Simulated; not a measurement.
# Bands of LaI

```
CELL_PARAMETERS angstrom
3.92920 0.00000 0.00000
-1.96460 3.40279 0.00000
0.00000 0.00000 9.71200
ATOMIC_POSITIONS crystal
La 0.00000 0.00000 0.00000
La 0.00000 0.00000 0.50000
I 0.33333 0.66667 0.25000
I 0.66667 0.33333 0.75000
```

Atoms are numbered in the order listed.

The cell is COD entry 4343902, as deposited and not checked against the literature; nothing was relaxed.

Spin–orbit coupling is left out, though it moves levels of the heavy atoms by tenths of an eV or more.

Level of theory: DFT, PBE, all-electron LAPW, scalar-relativistic.

Numerical set-up: a Γ-centred 8×8×3 k mesh, Fermi–Dirac smearing of 0.02 eV, basis error target 1 meV/atom, no spin polarisation.

Points in fractions of the reciprocal vectors of this cell: Γ (0, 0, 0), M (0.5, 0, 0), K (0.333, 0.333, 0), A (0, 0, 0.5), L (0.5, 0, 0.5), H (0.333, 0.333, 0.5). The path joins them by straight lines in the order Γ–M–K–Γ–A–L–H–A–L; legs that retrace an earlier one aren't tabulated. Energies are in eV from the Fermi level.

Question: Metal or insulator at this level of theory?

Answer: No gap opens: metallic or semimetallic.

Question: Tabulate bands 52 to 57, counted from the lowest band of the run, along the path.

Answer: 
```csv
k (1/Å),point,band 52,band 53,band 54,band 55,band 56,band 57
0.00,Γ,-3.12,-2.01,-0.16,0.66,0.73,0.73
0.23,,-3.27,-1.69,-0.01,0.38,0.49,0.86
0.46,,-3.53,-1.16,-0.41,0.28,0.64,0.81
0.69,,-3.72,-1.34,-1.04,0.75,0.90,0.97
0.92,M,-3.80,-1.51,-1.33,0.81,1.10,1.11
1.06,,-4.08,-1.28,-1.21,0.89,0.98,1.09
1.19,,-4.69,-0.86,-0.74,0.70,0.99,1.06
1.32,,-4.91,-0.37,-0.07,0.36,0.77,1.08
1.46,K,-4.99,0.04,0.04,0.47,0.47,1.02
1.72,,-4.72,-0.33,0.01,0.16,0.18,1.01
1.99,,-4.08,-0.69,-0.22,0.05,0.30,0.93
2.26,,-3.39,-1.59,0.06,0.28,0.44,0.88
2.52,Γ,-3.12,-2.01,-0.16,0.66,0.73,0.73
2.60,,-3.14,-1.94,-0.27,0.72,0.75,0.75
2.68,,-3.19,-1.73,-0.52,0.81,0.82,0.82
2.76,,-3.27,-1.45,-0.82,0.88,0.91,0.91
2.85,A,-3.35,-1.14,-1.14,0.92,0.92,0.99
3.08,,-3.47,-0.95,-0.95,0.43,0.43,1.03
3.31,,-3.75,-0.88,-0.88,0.34,0.34,1.08
3.54,,-4.00,-1.14,-1.14,0.79,0.79,0.98
3.77,L,-4.10,-1.24,-1.24,0.73,0.73,1.12
3.90,,-4.27,-1.07,-1.07,0.78,0.78,1.10
4.04,,-4.61,-0.66,-0.66,0.77,0.77,1.02
4.17,,-4.89,-0.19,-0.19,0.69,0.69,0.88
4.30,H,-4.98,0.01,0.01,0.75,0.75,0.77
4.57,,-4.63,-0.24,-0.24,0.42,0.42,0.88
4.84,,-4.00,-0.43,-0.43,-0.11,-0.11,1.13
5.10,,-3.52,-0.88,-0.88,0.31,0.31,1.05
5.37,A,-3.35,-1.14,-1.14,0.92,0.92,0.99
```

Time and hardware: the run behind this (4 atoms in its input) needed 57 s on one thread (processor not recorded). Command: `dft run input.yaml --threads 1 --pin off --max-ram 3072MiB --backend cpu --events-out ev --progress --plain --runs-dir out`. The program was a development build.
